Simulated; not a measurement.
**Gradients around a point defect in KCl with sulfur replacing Cl**

Defect: sulfur replacing Cl, cell charge -1, 32 atoms; a supercell of KCl (CsCl type, Pm-3m) built from a refined structure from the COD, with all atoms left at the host's positions.

Space group Fm-3m (No. 225); a = 14.5360 Å.

| site | Wyckoff | site symmetry | x | y | z |
| --- | --- | --- | --- | --- | --- |
| K1 | 32f | .3m | 0.3750 | 0.8750 | 0.8750 |
| K6 | 32f | .3m | 0.6250 | 0.1250 | 0.3750 |
| S | 4b | m-3m | 0.5000 | 0.0000 | 0.0000 |
| Cl18 | 24d | m.mm | 0.5000 | 0.2500 | 0.2500 |
| Cl21 | 8c | -43m | 0.7500 | 0.2500 | 0.2500 |
| Cl24 | 24e | 4m.m | 0.7500 | 0.5000 | 0.5000 |
| Cl28 | 4a | m-3m | 0.0000 | 0.5000 | 0.5000 |

One atom of each set is listed; the run and its k-mesh use a cell of 32 atoms with edges of 10.28, 10.28, 10.28 Å.

The numbers come from a DFT calculation (PBE, plane waves and PAW, scalar-relativistic, 420 eV cutoff, Γ-centred 2×2×2 k-points, Fermi–Dirac smearing 0.01 eV, cell charge -1).

V_zz is the principal component of the electric field gradient with the largest magnitude, η = (V_xx − V_yy)/V_zz and C_Q = eQV_zz/h.

Moments used: Q(33S) = -69.40 mb; Q(39K) = 60.30 mb; Q(35Cl) = -81.12 mb.

**Question.** List the sites by distance from the defect with their parameters.

**Answer.** The run is not spin-polarised.

```tsv
site	atoms alike	distance (Å)	V_zz (10²¹ V/m²)	η	C_Q (MHz)
S	1	0.00	0.00	–	0
K1	8	3.15	-1.48	0.00	-2.16
Cl24	6	3.63	-1.32	0.00	2.58
Cl18	6	5.14	-0.60	0.16	1.17
K6	8	6.03	0.099	0.00	0.144
Cl21	2	6.29	0.00	–	0
Cl28	1	7.27	0.00	–	0
```

In the pure host every site is cubic and has no gradient, so all of these come from the defect and its images.

The impurity has 8 K at 3.15 Å.

The defect repeats with the cell of 32 atoms, so it feels its images. Cl18, K6, Cl21 and Cl28 lie about as near to a second image as to the first, so V_zz and η there (zeros too) aren't those beside a lone defect. A uniform background compensates the cell's charge. The neighbours have not yet relaxed around the defect (largest force 0.40 eV/Å), and relaxing can change the values around it severalfold.

Hardware: 1 thread of Arm Neoverse V1 (aarch64; 8 cores open to the job, memory cap 3.0 GiB, no GPU), a shared host with a load of 0.3 a core. Wall time 39 s, CPU time 39 s, peak memory 1.1 GiB.
